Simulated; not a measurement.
# B2W (P6/mmm): notebook, part 2 of 2

The steps go on from the part before.

## (4) Projected density of states, LDA+U

input.yaml reads:

```yaml
crystal:
  lattice:
    - [3.02, 0.0, 0.0]
    - [-1.51, 2.6153967194, 0.0]
    - [0.0, 0.0, 3.05]
  atoms:
    - { symbol: W, position: [0.0, 0.0, 0.0] }
    - { symbol: B, position: [0.6666666667, 0.3333333333, 0.5] }
    - { symbol: B, position: [0.3333333333, 0.6666666667, 0.5] }
hamiltonian:
  xc: lda
  pseudopotentials: { kind: paw }
  hubbard: { sites: [{ species: W, l: d, u_eff: 8.0 }] }
kpoints:
  mp_grid: { grid: [10, 10, 9] }
scf:
  occupations: { method: fermi_dirac, width: 0.05 }
  n_extra_bands: 7
output:
  forces: true
  stress: true
  eigenvalues: true
  dos: { projected: true, de: 0.05, nscf_kmesh: { grid: [15, 15, 14] } }
```

Potentials or basis: built-in PAW.

Started as:

```console
$ dft run input.yaml --threads 2 --pin off --max-ram 5632MiB --backend cpu --events-out ev --progress --plain --runs-dir out
```

Log:

```text
Warning: RAYON_NUM_THREADS=2 ignored (pool sized by the plan → 2); use --threads N
W: projections on atomic orbitals take those of the free atom [Kr 4d10 4f14] 5s2 5p6 5d4 6s2, of charge +0.00 (hamiltonian.pseudopotentials.projection_atoms); the dataset's partial waves leave at most 6.5e-5 of an orbital's norm unspanned inside its sphere
B: projections on atomic orbitals take those of the free atom [He] 2s2 2p1, of charge +0.00 (hamiltonian.pseudopotentials.projection_atoms); the dataset's partial waves leave at most 3.0e-9 of an orbital's norm unspanned inside its sphere
scf.n_extra_bands = 7 over 10 filled bands (N_el = 20.0): the run solves 17 bands
Engine: dft, aarch64-unknown-linux-gnu
Pseudopotentials: kind: paw
Pseudopotential: W, paw, valence charge 14, recommended cutoff 420 eV (normal), W.paw
Pseudopotential: B, paw, valence charge 3, recommended cutoff 420 eV (normal), B.paw
Functional definition: SPW92
  exchange = slater_x
  correlation = pw_c
Crystal: 3 atoms, lattice volume = 24.090 Å³
Basis set: ecut = 420 eV, 467 PW (Γ)
Bands: 17, of which v1, the nominal top of the filled ones, is band 10 counted from 1 (9 counted from 0)
Symmetry: 24 space group operations
Space group: P6/mmm (ITA 191), of the structure as read, at distance tolerance 2.9e-5 Å
k-points: 70 of 900
Non-local potential: W, projectors of the file, l = 0: 3, l = 1: 2, l = 2: 2, l = 3: 1
Non-local potential: B, projectors of the file, l = 0: 2, l = 1: 2, l = 2: 1
PAW form: soft (Blöchl's): semilocal exchange-correlation on the pseudo side does not see the compensation charge
PAW frozen core: W, regenerated for the run's functional, and the local potential with it (the file was generated under x = pbe(κ = 0.804, μ = 0.2195149727645171), c = pbe(β = 0.06672455060314922))
[... 25 lines left out ...]
Entropy (-TS):   -0.009237 eV (-3.079 meV/atom)
Fermi energy:    22.582409 eV
--- Per-component energies (eV) ---
  E_band       = -21.428152
  E_kinetic    = 567.097009
  E_local      = -636.879192  (includes V_loc(G=0)·N_el)
  E_nonlocal   = 30.034491
  E_hartree    = 239.765950
  E_xc         = -335.237243
  E_vxc        = -323.078404  (∫ρ·V_xc dr)
  E_hubbard    = 9.993216  (on-site DFT+U / exact-exchange correction)
  E_vhub       = -0.061642  (the Hubbard potential's part of the band-sum identity)
  E_paw        = -8456.082089  (= ΣΔE_a)
  E_vpaw       = -138.066568  (= ΣTr[D̂ρ^β])
  E_aug_tail   = -0.000071  (compensation charges beyond the density's cutoff)
  E_ewald      = -1838.708337
  E_core_change = 0.374822  (= ΣΔE_core)
  E_smearing   = -0.009237  (= −TS)
  E_closure    = 0.000000  (closes the sum)
  Σ components = -10419.650681   (vs F -10419.650681, Δ=0.00e0)
--- Forces (eV/Å), atoms counted from 1 ---
  atom   1  W      0.00000000     0.00000000     0.00000000
  atom   2  B     -0.00000000     0.00000000     0.00000000
  atom   3  B      0.00000000    -0.00000000    -0.00000000
  max |Σ_I F_I| component: 9.25e-17 eV/Å
--- Stress (GPa, compression-positive) ---
       16.626541      -0.000000      -0.000000
       -0.000000      16.626541      -0.000000
       -0.000000      -0.000000      33.488548
  P = ⅓ Tr σ = 22.2472 GPa (222.472 kbar)
--- Band table (eV; the first three rows and the last of 70) ---
  k-point 0: bands = ["-52.5003", "-16.9031", "-16.5820", "-16.5820", "5.9527", "16.2340", "16.2340", "16.4575", "18.8768", "23.0003", "23.0003", "25.8294", "25.8294", "26.0703", "26.0703", "26.4431", "30.1100"]
  k-point 1: bands = ["-52.4982", "-16.9553", "-16.5774", "-16.5774", "6.2099", "15.8626", "16.4102", "16.4102", "19.3406", "21.9816", "21.9816", "25.2326", "25.2326", "26.3716", "27.4735", "27.4735", "30.1582"]
  k-point 2: bands = ["-52.4929", "-17.0857", "-16.5655", "-16.5655", "6.9384", "14.5389", "16.9350", "16.9350", "20.4386", "20.5665", "20.5665", "23.8033", "23.8033", "26.2002", "30.0011", "30.0011", "30.2691"]
  k-point 69: bands = ["-52.4427", "-17.1850", "-17.0004", "-16.8894", "10.4211", "11.3487", "15.0312", "16.2430", "16.4082", "24.3541", "26.2687", "26.4972", "26.9994", "28.1588", "28.3092", "31.3048", "32.0194"]
Occupation matrices written to <dir>
```

dos.tsv:

```text
# E-E_F[eV]	g_bin_mean(E)[states/eV]	N(E)
# format = dft-dos/2
# fermi_ev = 22.575241
# fermi_mp_grid = 15 15 14
# fermi_mp_shift = 0 0 0
# nscf_kmesh_grid = 15 15 14
# nscf_kmesh_shift = 0 0 0
# tetrahedron_fermi_ev = 22.605396
# g_bin_mean(E): the states in a bin one row spacing wide, centred on E, divided by that spacing. States that the method places at a single energy (under output.dos.method: tetrahedron, those of a tetrahedron whose four corners have one energy) are counted whole in the row whose bin holds that energy (on the edge of two bins, in the lower row). The sum of g_bin_mean over a run of rows, times the row spacing, is the number of states from half a spacing under the first of them to half a spacing over the last (a plain sum, not the trapezoid rule).
-75.575521	0.000000e0	0.000000e0
-75.525521	0.000000e0	0.000000e0
-75.475521	0.000000e0	0.000000e0
-75.425521	0.000000e0	0.000000e0
-75.375521	0.000000e0	0.000000e0
-75.325521	0.000000e0	0.000000e0
[... 1781 lines left out ...]
13.774479	0.000000e0	3.400000e1
13.824479	0.000000e0	3.400000e1
```

occupation_matrices:

```text
# The occupation matrices of the corrected shells as a run of the program 0.0.0 ended. An entry of
# hamiltonian.hubbard.sites starts from them by `starting_ns: <path of this file>`, where that key's refused
# combinations let it.
# Free energy -10419.650681 eV.
# projection_atom_W: [Kr 4d10 4f14] 5s2 5p6 5d4 6s2
# projection_atom_B: [He] 2s2 2p1
format: dft-occupation-matrices/1
state: converged
spin: unpolarized
projectors: all-electron-ortho-atomic
projection_frame: null
lattice: # Å
  - [3.019999999983254, 0.0, 0.0]
  - [-1.509999999991627, 2.6153967194145027, 0.0]
  - [0.0, 0.0, 3.05]
atoms: # fractions of the lattice vectors
  - {symbol: W, position: [0.0, 0.0, 0.0]}
  - {symbol: B, position: [0.6666666666666666, 0.3333333333333333, 0.5]}
  - {symbol: B, position: [0.3333333333333333, 0.6666666666666666, 0.5]}
sites: # a site counts the atoms from 0
  - {site: 0, l: d, shell: 5, starting_ns: [{spin: up, occupation_matrix: site0_d}]} # 5.012 electrons, filled orbitals 0
occupation_matrices: # on the real harmonics m = 0, +1, -1, ... of the Cartesian axes; of spinors up first
  site0_d:
    matrix:
      - [0.4908339941953217, 9.540979117872439e-18, 3.469446951953614e-18, 5.724587470723463e-17, -5.204170427930421e-18]
      - [9.540979117872439e-18, 0.4905170612640601, -6.572975670693371e-19, 4.336808689942018e-18, -2.168404344971009e-17]
      - [3.686287386450715e-18, -6.505213034913027e-19, 0.4905170612640598, 7.806255641895632e-18, 8.673617379884035e-19]
      - [4.85722573273506e-17, 4.336808689942018e-18, 2.6020852139652106e-18, 0.5170907474856753, 0.0]
      - [-7.37257477290143e-18, -2.4448758989548125e-17, 8.673617379884035e-19, 4.336808689942018e-19, 0.5170907474856753]
```

It took 4.2 s on 2 threads of Arm Neoverse V2, shared host; peak memory 0.32 GiB.

What came out:

* Free energy: -10419.6507 eV
* Pressure: 22.2 GPa
* Band gap on the k mesh: none (metal or under the smearing width)
* Density of states at the Fermi level: 1.14 states/eV per cell

Stress tensor (GPa, compression positive):
```
16.63  0.00  0.00
 0.00 16.63  0.00
 0.00  0.00 33.49
```

States per cell in windows of 1 eV (zero at the Fermi level; states under -8 eV left out):
```csv
from (eV),total,W 5d,B 2p,B 2s,W 6s,W 5p
-8.0,1.16,0.37,0.70,0.05,0.02,0.02
-7.0,1.90,0.82,0.99,0.03,0.02,0.04
-6.0,1.58,0.76,0.77,0.01,0.01,0.03
-5.0,0.63,0.42,0.21,0.00,0.00,0.00
-4.0,0.23,0.17,0.06,0.00,0.00,0.00
-3.0,0.42,0.33,0.09,0.00,0.00,0.00
-2.0,0.60,0.45,0.13,0.00,0.00,0.00
-1.0,1.00,0.68,0.26,0.03,0.00,0.00
0.0,1.23,0.84,0.30,0.05,0.01,0.00
1.0,1.71,1.28,0.33,0.05,0.01,0.00
2.0,1.20,0.70,0.37,0.09,0.02,0.00
3.0,1.08,0.46,0.30,0.18,0.09,0.00
4.0,0.86,0.26,0.31,0.12,0.11,0.00
5.0,1.20,0.34,0.52,0.18,0.08,0.00
6.0,1.23,0.28,0.45,0.22,0.11,0.00
7.0,1.17,0.18,0.44,0.29,0.12,0.00
```

Eigenvalues of the final occupation matrices:
```csv
site,spin,trace,eigenvalues
site 1,1,2.51,0.49 0.49 0.49 0.52 0.52
```

Caveat: U without spin polarisation on a metal has little footing; the PAW data sets come from PBE, with cores solved anew for the run's functional, which leaves a small shift of forces and pressure; the U is typed as a test and isn't derived for this compound; the density of states is complete only up to the lowest level of the last band computed. The run has no spin-orbit coupling, so splittings on W are missing.

## (5) Overview

| U | gap on the mesh (eV) | pressure (GPa) |
| --- | --- | --- |
| W d U = 5 eV | none | 22.3 |
| W d U = 6 eV | none | 22.2 |
| W d U = 8 eV | none | 22.2 |

Alike in all rows: task projected density of states; level LDA+U; potentials or basis built-in PAW; no spin polarisation; cell as given; k mesh 10 × 10 × 9; cutoff (eV) 420; smearing fermi-dirac 0.05 eV.

Every run on the cell as given and a fine mesh finds a metal.

Caveats: U without spin polarisation on a metal has little footing; the PAW data sets come from PBE, with cores solved anew for the run's functional, which leaves a small shift of forces and pressure; the U is typed as a test and isn't derived for this compound; the density of states is complete only up to the lowest level of the last band computed.

Total energies depend on the potentials used, so only differences within one code and one set of settings carry meaning.
